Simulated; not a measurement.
# CdO2: the band gap up the ladder of functionals

An exercise on one series of results from a longer session: the logs are not shown, and one member is left open.

Program: an electronic-structure code. PAW datasets, plane waves. Computed at 0 K without zero-point motion; spin polarisation is off.

### Starting point

The cell was relaxed beforehand with r2SCAN.

It is cubic, Pa-3 (No. 205); a = 5.313 Å in the conventional setting, 12.50 Å³ an atom. Around Cd lie 6 O at 2.31 Å; around O lie 1 O at 1.49 Å.

Structure file:

```cif
data_structure
_symmetry_space_group_name_H-M 'Pa-3'
_symmetry_Int_Tables_number 205
_cell_length_a 5.3133
_cell_length_b 5.3133
_cell_length_c 5.3133
_cell_angle_alpha 90.000
_cell_angle_beta 90.000
_cell_angle_gamma 90.000
_cell_volume 150.00
loop_
_atom_site_label
_atom_site_type_symbol
_atom_site_symmetry_multiplicity
_atom_site_Wyckoff_symbol
_atom_site_fract_x
_atom_site_fract_y
_atom_site_fract_z
_atom_site_occupancy
Cd1 Cd 4 b 0.50000 0.00000 0.00000 1
O1 O 8 c 0.08074 0.41926 0.58074 1
```

The first run:

Input file input.yaml:

```yaml
crystal:
  lattice:
    - [5.3133242309, 0.0, 0.0]
    - [0.0, 5.3133242309, 0.0]
    - [0.0, 0.0, 5.3133242309]
  atoms:
    - { symbol: Cd, position: [0.5, 0.0, 0.0] }
    - { symbol: Cd, position: [0.0, 0.0, 0.5] }
    - { symbol: Cd, position: [0.0, 0.5, 0.0] }
    - { symbol: Cd, position: [0.5, 0.5, 0.5] }
    - { symbol: O, position: [0.0807369878, 0.4192630122, 0.5807369878] }
    - { symbol: O, position: [0.4192630122, 0.5807369878, 0.0807369878] }
    - { symbol: O, position: [0.5807369878, 0.0807369878, 0.4192630122] }
    - { symbol: O, position: [0.9192630122, 0.9192630122, 0.9192630122] }
    - { symbol: O, position: [0.0807369878, 0.0807369878, 0.0807369878] }
    - { symbol: O, position: [0.4192630122, 0.9192630122, 0.5807369878] }
    - { symbol: O, position: [0.5807369878, 0.4192630122, 0.9192630122] }
    - { symbol: O, position: [0.9192630122, 0.5807369878, 0.4192630122] }
kpoints:
  mp_grid: { grid: [6, 6, 6] }
  band_path:
    path:
      - [[0.0, 0.0, 0.0], [-7.967173159487e-50, 0.5, -4.191921720384e-53], [0.5, 0.5, 9.816943290902e-35], [0.0, 0.0, 0.0], [0.5, 0.5, 0.5], [-7.967173159487e-50, 0.5, -4.191921720384e-53]]
      - [[0.5, 0.5, 0.5], [0.5, 0.5, 9.816943290902e-35], [0.5, -4.855611181577e-34, 9.816943290902e-35]]
    npoints: 10
hamiltonian:
  xc: pbe
scf:
  occupations: { method: fermi_dirac, width: 0.02 }
  n_extra_bands: 7
output:
  forces: true
  stress: true
  eigenvalues: true
```

Among the steps run: PBE bands along the symmetry lines; Single point with r2SCAN; Single point with HSE06; PBE+SOC; PBE0 at the same geometry.

One table of the session follows, with a row left open; its other results are not shown here.

| level | gap (eV) |
| --- | --- |
| PBE | 1.40 |
| r2SCAN | ? |
| HSE06 | 3.15 |
| PBE+SOC | 1.39 |
| PBE0 | 3.91 |

Q: Estimate the row for r2SCAN from the others.

The run gave: gap (eV): 1.90. In the column «gap (eV)» it lies between PBE (1.40) and HSE06 (3.15).

Meshes: PBE 6×6×6, r2SCAN 6×6×6, HSE06 4×4×4, PBE+SOC 6×6×6, PBE0 4×4×4

Against HSE06, PBE is short by 1.75 eV, at 44 % of it, and r2SCAN 60 %. PBE0 lies 0.75 eV above HSE06, which differs from it by screening the long-range exchange.

To keep in mind: Warnings in the runs' records: stress scf threshold loose, stress exchange threshold loose.

Cost: 5 timed runs behind this (inputs of 12 atoms) needed 10 s to 2 min of wall time each (median 26 s), on one NVIDIA H100 GPU, with 2 threads of AMD EPYC 7R13 (Zen 3). For example: r2SCAN single point, 10 s; PBE band structure, 26 s; PBE0 single point, 1.8 min; HSE06 single point, 2 min. The times give a sense of scale, and aren't a controlled comparison. The hosts were shared with other jobs. The program was a development build.
